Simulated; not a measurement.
## MnAu: the effect of functional

The system is MnAu.

```
Au Mn
1.0
     3.18872    0.00000    0.00000
     0.00000    3.18872    0.00000
     0.00000    0.00000    3.30986
Au Mn
1 1
Direct
  0.00000 0.00000 0.00000
  0.50000 0.50000 0.50000
```

The cell comes from a database or a generator and needn't be the stable form of this composition.

Alike in all runs:

| Quantity | Value |
| --- | --- |
| Program | unnamed code |
| Task | band structure |
| Potentials or basis | all-electron LAPW, scalar-relativistic |
| Cutoff | 248 eV (chosen from the basis error) |
| Basis error allowed | 0.001 eV/atom |
| k mesh | 8 × 8 × 8 |
| Occupations | fermi-dirac, width 0.05 eV |
| Spin | collinear spin, ferromagnetic start |
| Starting moments | [0.0, 4.0] μB |

```csv
functional,pressure (GPa),moment (μB)
PBEsol,-7.8,4.11
LDA,-13.2,4.02
r2SCAN,?,?
```

Task: What does the run with functional r2SCAN give?

Result: Pressure -1.7 GPa; moment 4.34 μB.

Timing: 3 timed runs behind this (inputs of 2 atoms) needed 1.9 to 3 min of wall time each, on 2 threads of Intel Xeon at 2.5 GHz (Skylake/Cascade Lake). The hosts were shared, so the times are rough. The program was a development build.
